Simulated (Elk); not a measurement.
A run of Elk 11.2.3 (patched build) is set up as follows.

run.py

```python
from ase.io import read
from dftd3.ase import DFTD3
from dftd4.ase import DFTD4
from ase.calculators.elk import ELK, ElkProfile

atoms = read("POSCAR", format="vasp")
params = {
    'tasks': [[0]],
    'xctype': 22,
    'ngridk': [8, 8, 5],
    'rgkmax': 10.0,
    'gmaxvr': 20.0,
    'lmaxapw': 10,
    'lmaxo': 10,
    'nrmtscf': 1.5,
    'nxlo': 2,
    'lorbcnd': True,
    'nempty': 8,
    'epspot': 1e-06,
    'epsengy': 1e-05,
    'maxscl': 120,
    'stype': 3,
    'swidth': 0.001837466,
    'tforce': True,
}
atoms.calc = ELK(profile=ElkProfile(command="elk", sppath="./"), directory=".", **params)
print("forces (eV/A)")
print(atoms.get_forces().round(5))
print("energy (eV)", atoms.get_potential_energy())
for name, calc in [('D3', DFTD3(method='pbesol', damping='d3zero')), ('D3(BJ)', DFTD3(method='pbesol', damping='d3bj')), ('D4', DFTD4(method='pbesol'))]:
    copy = atoms.copy()
    copy.calc = calc
    print("dispersion", name, "energy (eV)", copy.get_potential_energy())
print("Fermi level (eV)", atoms.calc.get_fermi_level())
```

Potentials or basis: APW+lo converged.

Command:

```console
$ OMP_NUM_THREADS=4 python run.py
```

(1) Predict the bulk modulus at fixed shape and positions.

(2) Estimate the equilibrium volume.

## Answers

(1) 288 GPa.

(2) 13.63 Å³/atom.

Caveat: the cell was scaled at fixed shape and fractional positions, which overstates the stiffness of a crystal with free parameters, most of all of layers and chains.

Time and hardware: the PBEsol equation of state behind this (3 atoms in its input) took 16 min of wall time on 4 threads of Arm Neoverse V1. The host was shared, so the time is rough.
